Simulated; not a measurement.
Crystal: WO3.

```xyz
4
Lattice="3.8062 0.0000 0.0000 0.0000 3.8062 0.0000 0.0000 0.0000 3.8062" Properties=species:S:1:pos:R:3 pbc="T T T"
W     0.0000    0.0000    0.0000
O     1.9031    0.0000    0.0000
O     0.0000    1.9031    0.0000
O     0.0000    0.0000    1.9031
```

The cell comes from a database or a generator and needn't be the stable form of this composition.

```yaml
Program: an electronic-structure code
Task: relaxation of cell and atoms
Functional: HSE06
Potentials_or_basis: built-in PAW
Cutoff: "420 eV (not typed: the program's choice for these potentials)"
k_mesh: 4 × 4 × 4
Occupations: fermi-dirac, width 0.05 eV
Spin: no spin polarisation
```

At the start: volume 13.79 Å³/atom.

**Question.** Where does the relaxation end?

**Answer.** It ends after 6 steps and the volume is 13.53 Å³/atom (-1.8 %); space group Pm-3m (No. 221, to 0.05 Å).

The path:
```
step  energy change (eV)  largest force (eV/Å)  volume (Å³)
   1              0.0000                0.0000        55.14
   2             -0.0185                0.0000        54.00
   3             -0.0183                0.0000        54.15
   4             -0.0156                0.0000        54.15
   5             -0.0157                0.0000        54.12
   6             -0.0157                0.0000        54.12
```

Final structure:
```
W O
1.0
     3.78259    0.00000    0.00000
     0.00000    3.78259    0.00000
     0.00000    0.00000    3.78259
W O
1 3
Direct
  0.00000 0.00000 0.00000
  0.50000 0.00000 0.00000
  0.00000 0.50000 0.00000
  0.00000 0.00000 0.50000
```

Caveat: the plane-wave basis is chosen anew once the cell has moved, so the energies of steps on either side of that aren't comparable; the pressure holds a Pulay correction of +0.5 GPa for the finite cutoff; the PAW data sets come from PBE, with cores solved anew for the run's functional, which leaves a small shift of forces and pressure.

The HSE06 cell relaxation behind this (4 atoms in its input) took 40 s of wall time on one NVIDIA H100 GPU, with 2 threads of AMD EPYC 7R13 (Zen 3). The host was shared, and the program was a development build.
